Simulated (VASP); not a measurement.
Here is a VASP 6.6.1 calculation.

File run.py:

```python
from ase.calculators.vasp import Vasp
from ase.dft.bandgap import bandgap
from ase.io import read

atoms = read('Nb2GaC.xyz')
calc = Vasp(
    directory='calc',
    xc='rpbe',
    pp='PBE',
    setups='recommended',
    pp_version='54',
    prec='Accurate',
    encut=520,
    ediff=1e-07,
    ismear=0,
    sigma=0.1,
    lreal=False,
    lasph=True,
    nelm=60,
    algo='Normal',
    isif=2,
    lwave=False,
    lcharg=False,
    kpts=[10, 10, 2],
    gamma=True,
)
atoms.calc = calc

print('energy (eV):', atoms.get_potential_energy())
print('free energy (eV):', atoms.get_potential_energy(force_consistent=True))
print('forces (eV/A):')
print(atoms.get_forces())
print('stress (eV/A^3, Voigt):', atoms.get_stress())
print('Fermi level (eV):', calc.get_fermi_level())
gap, top, bottom = bandgap(calc)
print('band gap (eV):', gap, 'from (spin, k, band)', top, 'to', bottom)
```

Nb2GaC.xyz

```xyz
8
Lattice="3.1497489478 0.0000000000 0.0000000000 -1.5748744739 2.7277626044 0.0000000000 0.0000000000 0.0000000000 13.5969592300" Properties=species:S:1:pos:R:3 pbc="T T T"
Nb     1.5748744741      0.9092542014      8.0301004762
Nb    -0.0000000002      1.8185084030      5.5668587538
Nb    -0.0000000002      1.8185084030      1.2316208612
Nb     1.5748744741      0.9092542014     12.3653383688
Ga    -0.0000000002      1.8185084030     10.1977194225
Ga     1.5748744741      0.9092542014      3.3992398075
C      0.0000000000      0.0000000000      6.7984796150
C      0.0000000000      0.0000000000      0.0000000000
```

Potentials or basis: VASP PAW PBE potentials, release 54 (Nb_sv, Ga_d, C).

Command:

```sh
$ python run.py
```

**Question.** What does it give for the largest force?

**Answer.** 0.474 eV/Å.

**Question.** What does it give for the pressure?

**Answer.** 1.9 GPa.

Stress tensor (GPa, compression positive):
```
1.64 0.00 0.00
0.00 1.64 0.00
0.00 0.00 2.28
```

Caveat: the PAW data sets were made with another functional, which shifts forces and pressure a little.

The RPBE single point behind this (8 atoms in its input) took 2.9 min of wall time on one MPI rank of Intel Xeon 6975P-C (Granite Rapids). The host was shared with other jobs, which can slow a run.
